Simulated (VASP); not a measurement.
# MoS₂: convergence, relaxation with set parts of the cell free

MoS₂, sheet, 3 atoms in the cell. SCAN, constrained relaxation; PAW potentials S, Mo_sv (PBE set). VASP 6.6.1.

Wanted: in-plane lengths a, b within 0.2 %.

## Vacuum (Å)

| Vacuum (Å) | In-plane lengths a, b, largest deviation against the largest value | Time (s) |
|---|---|---|
| 8 | 0.016 % | 578 |
| 12 | 0.0069 % | 1046 |
| 16 (reference) | 0 % | 2166 |
| 20 | no result | 2228 |

Chosen: 8, the loosest value from which every tighter one stays within half of the tolerance (runs without a result left aside).

## All choices together

| Input | In-plane lengths a, b, largest deviation against the largest value | Time (s) |
|---|---|---|
| cell relaxed without constraints, so the vacuum is free to shrink (naive) | crashed | 2282 |
| chosen settings | 0.016 % | 578 |
| reference settings throughout | 0 % | 2166 |

The chosen settings stay within the tolerance of the reference run, but the reference itself isn't shown to be converged in: Cutoff ENCUT (eV), k mesh, EDIFFG.

Values of the reference run: In-plane lengths a, b: 3.168, 3.168 Å.

## The input

INCAR.step1:
```
  PREC = Accurate
  ENCUT = 350
  EDIFF = 1E-7
  ISMEAR = 0
  SIGMA = 0.05
  LREAL = F
  LASPH = T
  NELM = 100
  ALGO = Normal
  LWAVE = F
  LCHARG = F
  METAGGA = SCAN
  LMIXTAU = T
  IBRION = 2
  NSW = 50
  ISIF = 3
  EDIFFG = -0.01
  POTIM = 0.5
  LATTICE_CONSTRAINTS = .TRUE. .TRUE. .FALSE.
  ISYM = 0
  KPAR = 2
```

INCAR.step3, as INCAR.step1 but for:
```
- IBRION = 2
- NSW = 50
- ISIF = 3
- EDIFFG = -0.01
- POTIM = 0.5
- LATTICE_CONSTRAINTS = .TRUE. .TRUE. .FALSE.
+ NSW = 0
+ ISIF = 2
```

KPOINTS:
```
Automatic mesh
0
Gamma
  6 6 1
  0 0 0
```

POSCAR.step1:
```
MoS2
1.0
    3.2232000000      0.0000000000      0.0000000000
    1.6116000000      2.7913730000      0.0000000000
    0.0000000000      0.0000000000     11.0838380000
S Mo
2 1
Direct
    0.0059460000      0.0004410000      0.3608097800
   -0.0064570000      0.0011480000      0.6390381500
    0.6671780000      0.6650780000      0.5001520700
```

POSCAR.step3:
```
MoS2
1.0
    3.1678611169     -0.0000251177      0.0000000000
    1.5839086801      2.7435536490      0.0000000000
    0.0000000000      0.0000000000     11.0838380000
S Mo
2 1
Direct
    0.0000196849      0.0000077227      0.3597527904
    0.9999754933      0.0000104447      0.6402449248
    0.6666718218      0.6666488326      0.5000022848
```

Commands (each step's output is kept before the next begins):
```
cat potpaw_PBE.64/S/POTCAR potpaw_PBE.64/Mo_sv/POTCAR > POTCAR
cp INCAR.step1 INCAR
cp POSCAR.step1 POSCAR
mpirun -np 4 vasp_std > vasp.out
cp CONTCAR POSCAR
mpirun -np 4 vasp_std > vasp.out
# POSCAR: the CONTCAR of the step before
cp INCAR.step3 INCAR
cp POSCAR.step3 POSCAR
mpirun -np 4 vasp_std > vasp.out
```

The chosen input took VASP 6.6.1 578 s on 4 cores (Intel Xeon Platinum 8375C @ 2.90GHz (Ice Lake)), a shared host.
